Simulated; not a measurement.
TiO2 with phosphorus replacing O: field gradients at two levels of theory

Cell: a supercell of TiO2 (rutile type, P4_2/mnm) built from a structure deposited in the COD, with the ions relaxed around the defect (PBE).

Space group Pmm2 (No. 25); a = 6.4944, b = 8.8722, c = 6.4944 Å.

```csv
site,Wyckoff,site symmetry,x,y,z
Ti1,1a,mm2,0.0000,0.0000,0.9597
Ti2,2g,m..,0.0000,0.3341,0.0110
Ti4,1c,mm2,0.5000,0.0000,0.5001
Ti5,2h,m..,0.5000,0.3337,0.4996
Ti7,2g,m..,0.0000,0.1804,0.5306
Ti8,1b,mm2,0.0000,0.5000,0.4961
Ti10,2h,m..,0.5000,0.1683,0.9947
Ti11,1d,mm2,0.5000,0.5000,0.0039
P,1a,mm2,0.0000,0.0000,0.2871
O14,2g,m..,0.0000,0.3315,0.3051
O16,1c,mm2,0.5000,0.0000,0.8054
O17,2h,m..,0.5000,0.3405,0.8064
O19,4i,1,0.3070,0.1689,0.5143
O20,2f,.m.,0.3048,0.5000,0.4940
O22,4i,1,0.8020,0.1718,0.9764
O23,2f,.m.,0.8025,0.5000,0.0123
O25,1a,mm2,0.0000,0.0000,0.6755
O26,2g,m..,0.0000,0.3522,0.7046
O28,1c,mm2,0.5000,0.0000,0.1981
O29,2h,m..,0.5000,0.3272,0.1975
```

One atom of each set is listed; the run and its k-mesh use a cell of 36 atoms with edges of 6.49, 6.49, 8.87 Å.

First run. Method: Kohn–Sham DFT, PBE, plane waves and PAW, scalar-relativistic, 420 eV cutoff, Γ-centred 3×3×2 k-points, Fermi–Dirac smearing 0.01 eV, cell charge -1.

| site | V_zz (10²¹ V/m²) | η |
| --- | --- | --- |
| Ti1 | -10.21 | 0.16 |
| Ti7 | -5.45 | 0.46 |
| Ti8 | 3.71 | 0.00 |
| Ti11 | -1.51 | 0.17 |
| P | 8.30 | 0.99 |
| O16 | 3.10 | 0.72 |
| O17 | -2.77 | 0.92 |
| O19 | -2.21 | 0.97 |
| O20 | -2.36 | 0.95 |
| O22 | -2.47 | 0.86 |
| O23 | -2.82 | 0.90 |
| O25 | -1.66 | 0.98 |
| O28 | -1.63 | 0.94 |
| O29 | -2.46 | 0.90 |

Second run. The same atoms and settings, except that the functional is r2SCAN and the cutoff is 500 eV.

Problem. Given the first result, estimate the second.

Solution. 

| site | V_zz | η | change of V_zz |
| --- | --- | --- | --- |
| Ti1 | -10.25 | 0.15 | -0.04 |
| Ti7 | -5.65 | 0.43 | -0.20 |
| Ti8 | 3.67 | 0.03 | -0.04 |
| Ti11 | -1.60 | 0.15 | -0.09 |
| P | -7.67 | 0.98 | – |
| O16 | 3.19 | 0.84 | +0.09 |
| O17 | -3.07 | 0.80 | -0.30 |
| O19 | -2.47 | 0.81 | -0.26 |
| O20 | -2.61 | 0.83 | -0.25 |
| O22 | -2.68 | 0.81 | -0.21 |
| O23 | -3.11 | 0.80 | -0.29 |
| O25 | -1.82 | 0.70 | -0.16 |
| O28 | -1.90 | 0.80 | -0.27 |
| O29 | -2.69 | 0.80 | -0.23 |

The largest change of V_zz along a kept axis is on O17, from -2.77 to -3.07. The whole tensor moves most on P, by 0.71 along its most changed direction. In per cent, |V_zz| changes by -1 to +5 on Ti, +3 to +17 on O (all sites that start above 0.5, bar those whose gradient vanishes or changes sign or whose main axis turns by over 40°). Where |V_zz| stays above 0.1 and the axes keep their order, η moves most on O25, from 0.98 to 0.70. On P the largest principal value lies along another axis in the second run, so the two V_zz can't be compared directly. The table leaves out 6 of the 20 sites, with |V_zz| up to 3.10; their tensors move by 0.22 at most along any direction. The statements above cover all sites.

The defect repeats with the cell of 36 atoms, so it feels its images: sites between two images don't show the values beside a lone defect, and zeros or small values of η there can come from the images' arrangement. O and Ti carry a gradient in the pure host already, so the values there aren't the defect's effect alone. The relaxation keeps the site symmetry mm2 of the start, so the impurity can move only along its axis; a start off the site could end lower. A uniform background compensates the cell's charge.
For the first run: The cell keeps the host's lattice, where the PBE pressure is 12 GPa (in a charged cell this depends on the convention for the mean potential).
For the second run: The cell keeps the host's lattice, where the r2SCAN pressure is 8 GPa (in a charged cell this depends on the convention for the mean potential).

Cost: of two timed runs behind this (inputs of 36 atoms), the shorter needed 3.9 min of wall time and the longer 9.1 min, on one thread of Arm Neoverse V1. Launch command: `dft run input.yaml --threads 1 --pin off --max-ram 3072MiB --backend cpu --events-out ev --progress --plain --runs-dir out`. The machines were shared, so the times are rough. The program was a development build.
